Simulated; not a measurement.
Crystal: TiAu.

```
Au Ti
1.0
     2.98648    0.00000    0.00000
    -1.49324    2.58636    0.00000
     0.00000    0.00000    4.55402
Au Ti
1 1
Direct
  0.33333 0.66667 0.50000
  0.00000 0.00000 0.00000
```

Measurements of this composition are mostly on another form, of space group No. 51.

Base run:

```yaml
Program: an electronic-structure code
Functional: PBEsol
Potentials_or_basis: all-electron LAPW, scalar-relativistic
Cutoff: 238 eV
Density_cutoff: 950 eV
Basis_error_allowed: 0.001 eV/atom
k_mesh: 10 × 10 × 6
Occupations: fermi-dirac, width 0.05 eV
Spin: no spin polarisation
```

Its results: pressure -7.3 GPa.

Q: After a change of settings the same cell gave: pressure -11.4 GPa. Which change was it?
A. occupations from fermi-dirac, width 0.05 eV to gaussian, width 0.1 eV
B. k mesh from 10 × 10 × 6 to 8 × 8 × 4
C. functional from PBEsol to LDA
D. functional from PBEsol to r2SCAN

A: C.

LDA binds more tightly than PBEsol, so the same cell stands under less pressure.

Not every run made on this cell is shown here.

Cost: 5 timed runs behind this (inputs of 2 atoms) took 14 to 40 s of wall time each (median 28 s), on one thread of AMD EPYC 9R45 (Zen 5) or Arm Neoverse V2. The hosts were shared with other jobs. The program was a development build.
